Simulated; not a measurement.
SnAu5: reading a single point

```yaml
crystal:
  lattice:
    - [2.55430, 4.42418, 0.00000]
    - [-2.55430, 4.42418, 0.00000]
    - [-2.55430, 1.47472, 4.79325]
  atoms:
    - { symbol: Au, position: [0.66930, 0.66140, 0.00790] }
    - { symbol: Au, position: [0.33070, 0.33860, 0.99210] }
    - { symbol: Sn, position: [0.00000, 0.00000, 0.00000] }
    - { symbol: Au, position: [0.50000, 0.67360, 0.50010] }
    - { symbol: Au, position: [0.82640, 0.99990, 0.50010] }
    - { symbol: Au, position: [0.17370, 0.32630, 0.50010] }
```

Single point with PBE, no spin polarisation. Cutoff 420 eV, PAW datasets, 9×9×9 Γ-centred k mesh, fermi-dirac filling (width 0.1 eV).

Which atom feels the largest force, and which way?

The largest is on Au5 (and as large on other atoms): 0.10 eV/Å, components (0.05, 0.09, 0.00). It makes 150° with the line to a nearest neighbour, Au6 at 2.89 Å, pointing away from it.

Is there a gap?

It is a metal, with about 1.7 states/eV a cell as the mean within 0.25 eV of the Fermi level, mostly Au s (31 %), Au d (27 %) and Sn p (22 %).

What do density and ELF say about some of the short contacts?

Au–Au at 2.89 Å: least valence density 0.29 e/Å³ and ELF 0.21 there. Au–Sn at 2.95 Å: least valence density 0.25 e/Å³ and ELF 0.28 there. These are pseudo-fields; inside the PAW spheres they differ from the all-electron ones.

Give the Bader charges.

Bader charges in e: Sn +0.90, Au -0.22 to -0.15. In the mean Sn gives up most and Au takes most.

What is the formation energy?

-0.03 eV an atom against the elements' usual phases (free molecules for gases, crystals otherwise, with no correction for O₂ or N₂), too near zero to call. Relaxing would lower it.

Origin: a database entry at a rescaled volume.

Cost: the run behind this (6 atoms in its input) took 77 s on one thread (processor not recorded). The program was a development build.
